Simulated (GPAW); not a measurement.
The system is TiAu.

```
CELL_PARAMETERS angstrom
2.98648 0.00000 0.00000
-1.49324 2.58636 0.00000
0.00000 0.00000 4.55402
ATOMIC_POSITIONS crystal
Au 0.33333 0.66667 0.50000
Ti 0.00000 0.00000 0.00000
```

Measurements of this composition are mostly on another form, of space group No. 51.

```yaml
Program: GPAW 26.7.0
Task: relaxation of cell and atoms
Functional: PBEsol
Potentials_or_basis: PAW data sets generated in the run's folder for this functional
Cutoff: 600 eV
Basis: pw
k_mesh: 9 × 9 × 5
Occupations: fermi-dirac, width 0.05 eV
Spin: no spin polarisation
```

At the start: pressure -6.4 GPa; volume 17.59 Å³/atom.

Task: Where does the relaxation end?

Result: Over 9 steps the energy falls by 16.7 meV/atom and the volume is 16.65 Å³/atom (-5.3 %); space group P-6m2 (No. 187, to 0.05 Å).

Step by step:
| step | energy change (eV) | largest force (eV/Å) | pressure (GPa) | volume (Å³) |
| --- | --- | --- | --- | --- |
| 1 | 0.0000 | 0.0000 | -6.42 | 35.18 |
| 2 | -0.0165 | 0.0000 | -4.54 | 34.65 |
| 3 | -0.0293 | 0.0000 | 0.32 | 33.46 |
| 4 | -0.0298 | 0.0000 | 0.01 | 33.52 |
| 5 | -0.0312 | 0.0000 | -0.55 | 33.61 |
| 6 | -0.0328 | 0.0000 | -0.95 | 33.61 |
| 7 | -0.0336 | 0.0000 | -0.73 | 33.48 |
| 8 | -0.0336 | 0.0000 | -0.22 | 33.34 |
| 9 | -0.0335 | 0.0000 | -0.01 | 33.30 |

Final structure:
```
Au Ti
1.0
     2.89850    0.00000    0.00000
    -1.44925    2.51017    0.00000
     0.00000    0.00000    4.57642
Au Ti
1 1
Direct
  0.33333 0.66667 0.50000
  0.00000 0.00000 0.00000
```

Caveat: with these Cu and Au data sets, volumes or pressures lay over 1.5 % or 2 GPa off other programs in two to four cells of ten; the real-space grid changes only in steps as the cell moves.

Time and hardware: the PBEsol cell relaxation behind this (2 atoms in its input) took 2.4 min of wall time on one thread of Arm Neoverse V2. The host was shared with other jobs, which can slow a run.
